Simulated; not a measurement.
## A run on Sc2Al that went wrong

The input below was meant for crystalline Sc2Al, with PBE, plane waves and PAW. Its settings were carried over from an input for a code that works in rydberg.

```yaml
crystal:
  lattice:
    - [4.8926114005, 0.0, 0.0]
    - [-2.4463057002, 4.2371257637, 0.0]
    - [0.0, 0.0, 6.16142057]
  atoms:
    - { symbol: Sc, position: [0.0, 0.0, 0.0] }
    - { symbol: Sc, position: [0.0, 0.0, 0.5] }
    - { symbol: Sc, position: [0.3333333333, 0.6666666667, 0.75] }
    - { symbol: Sc, position: [0.6666666667, 0.3333333333, 0.25] }
    - { symbol: Al, position: [0.3333333333, 0.6666666667, 0.25] }
    - { symbol: Al, position: [0.6666666667, 0.3333333333, 0.75] }
basis:
  ecutwfc: 50
kpoints:
  mp_grid: { grid: [12, 12, 6] }
hamiltonian:
  xc: pbe
scf:
  occupations: { method: gaussian, width: 0.1 }
  max_iter: 96
output:
  forces: true
  stress: true
  eigenvalues: true
```

Command:

```bash
dft run input.yaml --threads 1 --pin off --max-ram 2560MiB --backend cpu --events-out ev --progress --plain --runs-dir out
```

From the log (HF is the Harris–Foulkes energy, dr2 the density residual in eV):

```text
Warning: basis.ecutwfc = 50 eV is below the records' recommended 420 eV, and the density's cutoff is lower with it unless basis.ecutrho_ratio is high enough to keep the records' density cutoff: compare with a run at a higher cutoff
Pseudopotential: Sc, paw, valence charge 11, recommended cutoff 420 eV (normal)
Pseudopotential: Al, paw, valence charge 3, recommended cutoff 420 eV (normal)
Crystal: 6 atoms, lattice volume = 127.730 Å³
Basis set: ecut = 50 eV, 109 PW (Γ), exchange–correlation on 24×24×30 points (8 copies of the dense FFT grid, shifted against one another)
Bands: 31, of which v1, the nominal top of the filled ones, is band 25 counted from 1 (24 counted from 0)
Symmetry: 24 space group operations
Space group: P63/mmc (ITA 194), of the structure as read, at distance tolerance 5.0e-5 Å
k-points: 76 of 864
Initial density: superposition of atomic densities, corrected by the library's trained network
SCF iter   1: HF=-9054.494033 eV  Δρ=6.34e-1  dr2=4.85e2
SCF iter   2: HF=-8840.946776 eV  Δρ=4.09e-1  dr2=2.18e2
SCF iter   3: HF=-8670.111541 eV  Δρ=5.78e-2  dr2=7.10e0
SCF iter   4: HF=-8666.667457 eV  Δρ=1.36e-2  dr2=1.26e-1
   ...
SCF iter   8: HF=-8666.551413 eV  Δρ=8.23e-5  dr2=1.95e-5
SCF iter   9: HF=-8666.551409 eV  Δρ=6.24e-5  dr2=1.09e-5
SCF iter  10: F=-8666.551405 eV  HF=-8666.551405 eV  Δρ=5.61e-6  dr2=6.43e-8
SCF 1 converged in 10 iterations: F = -8666.551405 eV  dr2 = 6.43e-8
SCF converged after 10 iterations
Free energy (F): -8666.551405 eV
E sigma→0 (E₀):  -8666.541792 eV
Entropy (-TS):   -0.019226 eV (-3.204 meV/atom)
Fermi energy:    14.803550 eV
--- Forces (eV/Å), atoms counted from 1 ---
  atom   1  Sc     0.00000000     0.00000000     0.00000000
  atom   2  Sc     0.00000000     0.00000000     0.00000000
  atom   3  Sc    -0.00000000     0.00000000     0.00000000
  atom   4  Sc     0.00000000    -0.00000000    -0.00000000
  atom   5  Al    -0.00000000    -0.00000000     0.00000000
  atom   6  Al     0.00000000     0.00000000    -0.00000000
--- Stress (GPa, compression-positive) ---
      -70.319353       0.000000       0.000000
        0.000000     -70.319353       0.000000
        0.000000       0.000000     -55.016527
  P = ⅓ Tr σ = -65.2184 GPa (-652.184 kbar)
```

Question: The run converged, but its numbers aren't those of the intended crystal and state. Why?

Answer: The fault is a cutoff meant in rydberg typed as eV. A bare number is read in eV; 1 Ry is 13.606 eV. The cure is a cutoff in eV, here the recommended one.

The change to the input (which also takes the iteration limit of the reference run):

```diff
 basis:
-  ecutwfc: 50
+  ecutwfc: 420
 scf:
-  max_iter: 96
```

With the mended input the run converges and gives no gap, a pressure of 0.17 GPa. The faulty run's energy lay 159 eV per atom higher.

The mended run took 19 s on 1 thread of Arm Neoverse V2, on a shared host, peak memory 0.49 GiB.